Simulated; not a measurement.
## Vibrational response of Cr3C2

The calculation used an electronic-structure code, DFT PBE, scalar-relativistic, plane waves, PAW. Plane waves to 420 eV; Γ-centred k mesh 14×14×6; Fermi-Dirac smearing of 0.15 eV. No spin polarisation. Phonons by linear response, acoustic sum rule imposed.

Equilibrium structure at this level:
```yaml
crystal:
  lattice:
    - [1.40980, -4.59762, 0.00000]
    - [1.40980, 4.59762, 0.00000]
    - [0.00000, 0.00000, 6.91479]
  atoms:
    - { symbol: Cr, position: [0.59932, 0.40068, 0.75000] }
    - { symbol: Cr, position: [0.85782, 0.14218, 0.92932] }
    - { symbol: Cr, position: [0.40068, 0.59932, 0.25000] }
    - { symbol: Cr, position: [0.14218, 0.85782, 0.07068] }
    - { symbol: Cr, position: [0.85782, 0.14218, 0.57068] }
    - { symbol: Cr, position: [0.14218, 0.85782, 0.42932] }
    - { symbol: C, position: [0.24577, 0.75423, 0.75000] }
    - { symbol: C, position: [0.75423, 0.24577, 0.25000] }
    - { symbol: C, position: [0.50000, 0.50000, 0.00000] }
    - { symbol: C, position: [0.50000, 0.50000, 0.50000] }
```

It was relaxed at this level from a Materials Project cell. In a metal, frequencies depend on the k mesh and the smearing, soft modes most.

Problem. Is this structure stable against zone-centre distortions?

Solution. Yes, at Γ: no optical mode is imaginary. Strains and other wave vectors aren't tested by this run.

Problem. List the optical modes at Γ (i marks imaginary ones).

Solution.
| frequency (cm⁻¹) | degeneracy |
| --- | --- |
| 155 | 1 |
| 156 | 1 |
| 158 | 1 |
| 194 | 1 |
| 209 | 1 |
| 212 | 1 |
| 251 | 1 |
| 252 | 1 |
| 268 | 1 |
| 270 | 1 |
| 280 | 1 |
| 283 | 1 |
| 305 | 1 |
| 319 | 1 |
| 350 | 1 |
| 355 | 1 |
| 367 | 1 |
| 532 | 1 |
| 550 | 1 |
| 611 | 1 |
| 622 | 1 |
| 623 | 1 |
| 631 | 1 |
| 648 | 1 |
| 650 | 1 |
| 711 | 1 |
| 713 | 1 |

Time and hardware: the PBE phonon run behind this took 17 min (wall time) on 4 threads of Intel Xeon Platinum 8259CL (Skylake/Cascade Lake), with a peak memory of 5.6 GiB. The command was `dft run input.yaml --threads 4 --pin off --max-ram 8192MiB --backend cpu --events-out ev --progress --plain --runs-dir out`. The host was shared, so the time is rough. The program was a development build.
